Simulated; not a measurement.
Runs of the program on AlAs. Symmetry: F-43m, No. 216, cubic system. The conventional cell has a = 5.661 Å, b = 5.661 Å, c = 5.661 Å, α = 90.00°, β = 90.00°, γ = 90.00°. As (site symmetry -43m) has 4 Al at 2.45 Å as nearest neighbours. Al (site symmetry -43m) has 4 As at 2.45 Å as nearest neighbours.

```csv
task,level,potentials or basis,spin,cell,k mesh,cutoff (eV),smearing,points for each segment of the path,atoms under strain,gap on the mesh (eV),pressure (GPa)
band structure,BPBE,built-in PAW,off,as given,8 × 8 × 8,420,fermi-dirac 0.05 eV,14,-,1.45,(b)
band structure,LDA,built-in PAW,"SOC, no magnetisation",as given,8 × 8 × 8,420,fermi-dirac 0.05 eV,14,-,1.25,-1.2
band structure,revPBE,built-in PAW,off,as given,8 × 8 × 8,420,fermi-dirac 0.05 eV,14,-,1.50,3.8
relaxation of cell and atoms,PBEsol,built-in PAW,off,relaxed,8 × 8 × 8,420,fermi-dirac 0.05 eV,-,-,(a),0.0
Born charges and dielectric tensor,r2SCAN,built-in PAW,off,as given,8 × 8 × 8,500,fixed,-,-,1.80,-
elastic constants,PBEsol,built-in PAW,off,as given,7 × 7 × 7,420,fixed,-,relaxed,1.44,0.5
```

Problem. Fill in the values left out.

Solution. (a) 1.34; (b) 2.5.

Caveats: the PAW data sets come from PBE, with cores solved anew for the run's functional, which leaves a small shift of forces and pressure; the plane-wave basis is chosen anew once the cell has moved, so the energies of steps on either side of that aren't comparable (some runs); odd divisions of the mesh miss points on the zone boundary, where band edges often lie, so the gap on the mesh can be too wide (some runs).

A k mesh can miss the band edges, and rows without SOC leave out spin-orbit coupling on As.

Runs at the PBE level aren't shown here.

Time and hardware: 6 timed runs behind this (inputs of 2 atoms) needed 2.4 to 42 s of wall time each (median 8.6 s), on 2 threads of Arm Neoverse V2. Of these: BPBE band structure, 2.4 s; PBEsol cell relaxation, 2.7 s; revPBE band structure, 3.9 s; PBEsol elastic-constant run, 13 s; LDA band structure with spin-orbit coupling, 16 s. This isn't a like-for-like benchmark. The hosts were shared, so the times are rough. The program was a development build.
